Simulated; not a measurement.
GaFe3 (Pm-3m) under compression and expansion

```xyz
4
Lattice="3.7010 0.0000 0.0000 0.0000 3.7010 0.0000 0.0000 0.0000 3.7010" Properties=species:S:1:pos:R:3 pbc="T T T"
Ga    0.0000    0.0000    0.0000
Fe    0.0000    1.8505    1.8505
Fe    1.8505    0.0000    1.8505
Fe    1.8505    1.8505    0.0000
```

The reference geometry is a structure as deposited in COD; nothing is relaxed.

Common settings: PBE, 9×9×9 k mesh, Fermi–Dirac smearing of 0.03 eV. PAW means the program on its default frozen-core files; LAPW is all-electron LAPW. Site moments are integrated in spheres about the atoms, whose radii differ between the methods. Start moments of the first PAW run (μB): Fe2 3, Fe3 3, Fe4 3.

The cell shown is scaled evenly to other volumes, and every spin-polarised run starts from the same moments.

The search for lower states is left at its default.

Question: Over V/V₀ from 0.66 to 1.25, do the moments collapse, and if so where?

Answer: The moments survive down to the smallest volume, V/V₀ = 0.66 at 141 GPa, where the largest is 1.32 μB.
```csv
V/V₀,Å³/atom,M PAW (μB/cell),M LAPW (μB/cell),"largest site moment, PAW (μB)",P PAW (GPa),P LAPW (GPa),"F − F(unpolarised), PAW (meV/atom)"
0.66,8.36,4.06,4.07,1.32,140.8,140.9,-55
0.74,9.38,4.97,–,1.64,74.8,–,-136
0.8,10.14,5.96,–,1.99,45.6,–,-205
0.86,10.90,6.49,–,2.19,24.1,–,-283
0.92,11.66,6.85,6.85,2.34,8.7,8.7,-359
0.96,12.17,6.96,6.96,2.39,0.6,0.6,-407
1,12.67,7.04,7.04,2.43,-5.9,-5.9,-452
1.04,13.18,7.09,–,2.46,-11.2,–,-495
1.1,13.94,7.17,–,2.51,-16.9,–,-553
1.25,15.84,7.63,–,2.69,-23.4,–,-682
```

Question: Fit a third-order Birch–Murnaghan equation to the PAW pressures of the magnetic runs between 0.85 and 1.11 V₀. What are the zero-pressure volume and bulk modulus, and what do the unpolarised runs give?

Answer: V = 12.21 Å³/atom (0.963 V₀), B = 168 GPa, B′ = 4.1, with a worst miss of 0.18 GPa. The unpolarised pressures, 7.9, -6.9, -14.2, -19.7, -24.1, -28.7 GPa at V/V₀ = 0.86, 0.92, 0.96, 1, 1.04, 1.1, give 11.27 Å³/atom and 221 GPa, so the moments change the volume by +8.3 %. Cell shape and inner coordinates are held, so these aren't the relaxed crystal's values unless symmetry fixes them.

 The magnetic state is the one that this cell and start allow. It needn't be the compound's measured order, which may need a larger cell or be absent.

Timing: 24 timed runs behind this (inputs of 4 atoms) took 1.6 to 42 s of wall time each (median 7.1 s), on 2 threads of Arm Neoverse V1. Launch command: `dft run input.yaml --threads 2 --pin off --max-ram 6144MiB --backend cpu --events-out ev --progress --plain --runs-dir out`. The hosts were shared, and the program was a development build.
